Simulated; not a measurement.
**EuMg2Sb2**

The computed numbers are results of r²SCAN, scalar-relativistic (collinear spin) in a plane-wave PAW code at 500 eV, 8×8×4 k-mesh, Gaussian smearing of 0.05 eV. The datasets are the program's generated set soft_2.

```
Eu Mg Sb
1.0
     4.70456    0.00000    0.00000
    -2.35228    4.07426    0.00000
     0.00000    0.00000    7.71447
Eu Mg Sb
1 2 2
Direct
  0.00000 0.00000 0.00000
  0.33333 0.66667 0.62987
  0.66667 0.33333 0.37013
  0.66667 0.33333 0.74711
  0.33333 0.66667 0.25289
```

The chain of runs began from a cell as deposited in COD, expanded in volume.

Magnetic state: ferromagnetic, site spin moments Eu 6.93 μB.

The run above is the reference. The same cell was run again with other input settings; several of them aren't fit for production, so the rows show the settings' effect and aren't properties of the material.

```tsv
keys changed	outcome	ΔE (meV/atom)	P (GPa)	gap on the mesh (eV)	cell moment (μB)	largest force component (eV/Å)	SCF iterations	rough core-seconds	new warnings
none (reference)	converged	0.0	-0.1	0.05	7.00	0.007	–	–	–
hamiltonian.hubbard: {"sites": [{"species": "Eu", "l": "f", "u_eff": 1.0}], "double_counting": "amf"}; hamiltonian.dispersion: "d3bjatm"	converged	–	-0.8	0.05	7.00	0.003	22	140	–
hamiltonian.xc: "r2scan" → "lda"	converged	–	-2.9	metal	7.00	0.161	13	50	–
hamiltonian.xc: "r2scan" → "pbe"; basis.ecutrho_ratio: 4 → 6	converged	–	0.3	metal	7.00	0.145	14	50	–
hamiltonian.hubbard: {"sites": [{"species": "Eu", "l": "f", "u_eff": 3.0}], "double_counting": "fll"}; basis.ecutrho_ratio: 4 → 12; scf.lower_state_search: "standard"	converged	–	0.2	0.66	7.00	0.039	17	150	–
basis.ecutrho_ratio: 4 → 12; scf.convergence.dr2_threshold: 1e-06	converged	0.0	-0.1	0.05	7.00	0.007	18	120	force scf threshold loose; stress scf threshold loose
accuracy: "low"	converged	0.0	-0.1	0.05	7.00	0.007	19	100	–
```

These changes also left energy (to 0.1 meV/atom), pressure, gap, moment and forces as in the reference: scf.eigensolver.kind: "davidson"; basis.precision: "f64".

ΔE is the energy with the smearing extrapolated to zero. It is left out where the change alters the Hamiltonian or the spin treatment. The varied runs start from atomic densities (corrected by the program's trained start where that serves), with the default search for lower states unless a row changes it, while the reference went on from a saved state, so a magnet may end in another state whatever the setting.

(1) What happens with these changes: hamiltonian.pseudopotentials: {"kind": "nc"}?

Answer:

(1) outcome refused, SCF iterations 0, rough core-seconds 0.1.

The pair part of a dispersion correction pulls inward (a three-body part mostly pushes out), and in metals and ionic crystals with large ions it often overbinds.

Around-mean-field double counting counts from each spin's mean occupation, so it hardly shifts a half-filled, fully polarised shell: those rows don't show that a U is idle.

1 further run (cut off, refused for memory, with changed atoms or starts, or in doubt) is left out.

Of the reference: Semilocal functionals without a U place occupied f levels too high and empty ones too low, so gaps that touch them come out too small. Spin–orbit coupling, which matters for such heavy elements, is left out. The run wasn't fully tested for a lower electronic state. Site moments are of spin, integrated over atomic spheres. Spin–orbit coupling shifts the heavy anion's p levels by more than this gap and may close it. Only parallel moments were tried, so the real magnetic order may be another.

Hardware used for the timed runs behind this: 4 threads of Arm Neoverse V2. The hosts were shared, and the program was a development build.
